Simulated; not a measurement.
## ScCd: strain energy, fitted

ScCd, Pm-3m, a = 3.543 Å. The structure is a Materials Project entry; whether it is the stable form wasn't checked. The program: PBE, PAW, 420 eV, Γ-centred 12×12×12 mesh on 2 atoms, Gaussian smearing 0.10 eV; no spin polarisation. Series: uniaxial strain along a, with b, c and atoms relaxed; x is the strain in per cent. y is the free energy over the unstrained cell, V0 = 22.236 Å³/atom.

```
x (%) y (meV/atom)
 -3.0          2.72
 -2.0          1.16
 -1.0             ?
  0.0          0.00
  1.0          0.27
  2.0          1.04
  3.0          2.23
```

Q: Fit y = c2 x² + c3 x³ to the other rows, turn c2 into a modulus, and predict the missing energy.

A: Least squares on the rows shown. y = 0.2750 x² − 0.008945 x³. In eV per unit strain² c2 is 2.750; this is Young's modulus along the axis (E = ½ Y V0 ε²): 2 × 2.750 × 160.2 / (22.236) = 40 GPa. Energies this small carry numerical noise of a few hundredths of a meV. At x = -1.0 the fit asked for gives 0.28 meV/atom. The run gave 0.28 meV/atom, the same to the digits shown.

Wall-clock times with 2 atoms in the input, where recorded: PBE single point, 3.1 s; PBE cell relaxation (6 runs), 32 to 35 s each. They ran on one thread (processor not recorded). Each time covers all that its run computed. The program was a development build.
